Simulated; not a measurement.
## Will it converge? MgCr2O4

MgCr2O4 is taken as a measured crystal structure (space group Fd-3m), 14 atoms in the cell. Source: COD entry 9006180; the sample's temperature and pressure aren't taken into account, and it need not be the stable phase.

```
CELL_PARAMETERS angstrom
0.00000 4.16705 4.16705
4.16705 0.00000 4.16705
4.16705 4.16705 0.00000
ATOMIC_POSITIONS crystal
Mg 0.75000 0.75000 0.75000
Mg 0.50000 0.50000 0.50000
Cr 0.12500 0.12500 0.12500
Cr 0.62500 0.12500 0.12500
Cr 0.12500 0.12500 0.62500
Cr 0.12500 0.62500 0.12500
O 0.88570 0.88570 0.88570
O 0.90710 0.36430 0.36430
O 0.88570 0.88570 0.34290
O 0.36430 0.90710 0.36430
O 0.34290 0.88570 0.88570
O 0.36430 0.36430 0.36430
O 0.88570 0.34290 0.88570
O 0.36430 0.36430 0.90710
```

Site labels below count the atoms in this order, from 1.

Level of theory: DFT, PBE, PAW, plane waves, scalar-relativistic.

```
Plane-wave cutoff : 420 eV
k-point mesh      : 3×3×3 (Γ-centred)
Occupations       : Gaussian smearing, 0.05 eV
Valence electrons : 124
Spin              : collinear, starting moments Cr3 3.00, Cr4 -3.00, Cr5 -3.00, Cr6 -3.00 μB
```

The total moment includes the space between the atomic spheres.

The starting density is a sum of atomic densities. β is the mixing step of the charge; the magnetisation has a step of its own, which the program sets unless it is named.

A semilocal functional without U tends to delocalise d and f electrons, and can give a metal where the real compound is an insulator. Gaps of semilocal functionals run low against measured ones. Only one magnetic start was run, with no search, so the state need not be the lowest.

Default run: converged in 12 iterations, ferrimagnetic, site moments Cr3 2.29, Cr4 -2.38, Cr5 -2.38, Cr6 -2.38 μB, total -6.00 μB per cell, a gap of 1.58 eV on the k-mesh. The search for lower states is off, and runs that name a mixer don't switch to direct minimisation.

(1) Outcome with k-point mesh 2x2x2 (limit 80 iterations)?

(2) What happens with Broyden, β 0.3, history 16, no preconditioner (limit 80 iterations)?

(3) What happens with direct minimisation (limit 150 iterations)?

(4) What happens with iteration limit 12?

(5) Outcome with one k-point (Gamma), no switch to direct minimisation (limit 80 iterations)?

(6) Rank these settings by the iterations they needed, fewest first.
A. Broyden, β 0.7, preconditioner Kerker scaled by the density of states
B. direct minimisation
C. Broyden, β 0.3, history 16, no preconditioner

Results:

(1) Converged in 12 iterations: free energy shifted by +5.2 meV/atom, forces change by up to 0.010 eV/Å, pressure 4.0 GPa against 3.9.

(2) Converged in 12 iterations: the same free energy.

(3) Converged in 11 iterations: the same free energy.

(4) Converged in 12 iterations: the same free energy.

(5) Converged in 13 iterations: free energy shifted by +120 meV/atom, forces change by up to 0.427 eV/Å, pressure 3.3 GPa against 3.9, moments Cr3 2.14, Cr4 -2.38, Cr5 -2.38, Cr6 -2.38 μB against Cr3 2.29, Cr4 -2.38, Cr5 -2.38, Cr6 -2.38.

(6) B (11), C (12), A (17).

Cost: 7 timed runs behind this (inputs of 14 atoms) needed 1.4 to 19 s of wall time each (median 5.3 s), on 2 threads of Arm Neoverse V2. Launch command: `dft run input.yaml --threads 2 --pin off --max-ram 5120MiB --backend cpu --events-out ev --progress --plain --runs-dir out`. The hosts were shared, so the times are rough. The program was a development build.
